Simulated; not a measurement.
**AlPO4 (P6_422): an equation of state far from equilibrium**

The task here is to estimate one member of a computed series from the others.

Method: DFT PBE, scalar-relativistic, plane waves, PAW.

### The starting structure

Symmetry: P6_422, No. 181, hexagonal system. The conventional cell has a = 5.169 Å, b = 5.169 Å, c = 11.368 Å, α = 90.00°, β = 90.00°, γ = 120.00°. Al (site symmetry 222) has 4 O at 1.75 Å as nearest neighbours. Around P (site symmetry 222) lie 4 O at 1.54 Å. Around O (site symmetry 1) lie 1 P at 1.54 Å and 1 Al at 1.75 Å.

Coordinates:

```
CELL_PARAMETERS angstrom
5.16928 0.00000 0.00000
-2.58464 4.47673 0.00000
0.00000 0.00000 11.36845
ATOMIC_POSITIONS crystal
Al 0.50000 0.50000 0.16667
Al 0.00000 0.50000 0.83333
Al 0.50000 0.00000 0.50000
P 0.50000 0.00000 0.00000
P 0.50000 0.50000 0.66667
P 0.00000 0.50000 0.33333
O 0.77389 0.58017 0.74407
O 0.80627 0.58017 0.25593
O 0.22611 0.41983 0.74407
O 0.41983 0.19373 0.07740
O 0.41983 0.22611 0.58927
O 0.80627 0.22611 0.41073
O 0.19373 0.41983 0.25593
O 0.19373 0.77389 0.41073
O 0.77389 0.19373 0.92260
O 0.58017 0.77389 0.58927
O 0.58017 0.80627 0.07740
O 0.22611 0.80627 0.92260
```

An earlier run at PBE left this cell at 14.616 Å³/atom and 0.03 GPa (6×6×2 mesh).

Set-up of the first run:

The input, input.yaml:

```yaml
crystal:
  lattice:
    - [5.0994146131, 0.0, 0.0]
    - [-2.5497073065, 4.4162225994, 0.0]
    - [0.0, 0.0, 11.2148018382]
  atoms:
    - { symbol: Al, position: [0.5, 0.5, 0.1666666667] }
    - { symbol: Al, position: [0.0, 0.5, 0.8333333333] }
    - { symbol: Al, position: [0.5, 0.0, 0.5] }
    - { symbol: P, position: [0.5, 0.0, 0.0] }
    - { symbol: P, position: [0.5, 0.5, 0.6666666667] }
    - { symbol: P, position: [0.0, 0.5, 0.3333333333] }
    - { symbol: O, position: [0.7738943213, 0.5801680229, 0.7440652334] }
    - { symbol: O, position: [0.8062737016, 0.5801680229, 0.2559347666] }
    - { symbol: O, position: [0.2261056787, 0.4198319771, 0.7440652334] }
    - { symbol: O, position: [0.4198319771, 0.1937262984, 0.0773985667] }
    - { symbol: O, position: [0.4198319771, 0.2261056787, 0.5892680999] }
    - { symbol: O, position: [0.8062737016, 0.2261056787, 0.4107319001] }
    - { symbol: O, position: [0.1937262984, 0.4198319771, 0.2559347666] }
    - { symbol: O, position: [0.1937262984, 0.7738943213, 0.4107319001] }
    - { symbol: O, position: [0.7738943213, 0.1937262984, 0.9226014333] }
    - { symbol: O, position: [0.5801680229, 0.7738943213, 0.5892680999] }
    - { symbol: O, position: [0.5801680229, 0.8062737016, 0.0773985667] }
    - { symbol: O, position: [0.2261056787, 0.8062737016, 0.9226014333] }
basis:
  ecutwfc: 420
  ecutrho_ratio: 4
kpoints:
  mp_grid: { grid: [6, 6, 2] }
hamiltonian:
  xc: pbe
scf:
  occupations: { method: gaussian, width: 0.05 }
output:
  forces: true
  stress: true
  eigenvalues: true
relax:
  f_tol: 0.01
  max_steps: 40
  cell: { stress_tol: 0.1, fix: [volume] }
```

On the command line:

```bash
$ dft run input.yaml --threads 4 --pin off --max-ram 10240MiB --backend cpu --events-out ev --progress --plain --runs-dir out
```

Among the steps run: Volume × 0.96; Volume × 1.04; Volume × 0.92; Volume × 0.88; Volume × 0.84; Volume × 0.8.

One of the session's tables, all rows but one given; the rest of the session is left out.

It belongs to the step «The curve». 

| volume (Å³/atom) | energy above the lowest (meV/atom) | pressure (GPa) | gap on the mesh (eV) |
| --- | --- | --- | --- |
| 11.693 | 254.3 | 28.8 | 5.45 |
| 12.277 | ? | ? | ? |
| 12.862 | 87.1 | 16.9 | 5.87 |
| 13.446 | 37.1 | 10.6 | 5.81 |
| 14.031 | 8.9 | 5.0 | 5.66 |
| 14.616 | 0.0 | 0.0 | 5.47 |
| 15.200 | 7.9 | -4.2 | 5.24 |

Q: Estimate the row for volume (Å³/atom) = 12.277 from the others.

Worked estimate for «energy above the lowest (meV/atom)». A straight line through the neighbours (11.693, 254.3) and (12.862, 87.1) gives 254.3 + (87.1 − 254.3) × (12.277 − 11.693) / (12.862 − 11.693) = 170.8; a parabola fitted to 3 rows on both sides gives 159.6.

The run gave: energy above the lowest (meV/atom): 159.9; pressure (GPa): 23.1; gap on the mesh (eV): 5.76. In «energy above the lowest (meV/atom)» the line misses by +10.9 and the parabola by -0.3.

Limits of these values: Other structures may be lower in enthalpy at these pressures.

Wall time of the runs with 18 atoms in the input, where recorded: PBE fixed-volume relaxation (6 runs), 25 to 37 s each; PBE cell relaxation, 40 s. They ran on 4 threads of Arm Neoverse V2. The times give a sense of scale, and aren't a controlled comparison. The hosts were shared with other jobs. The program was a development build.
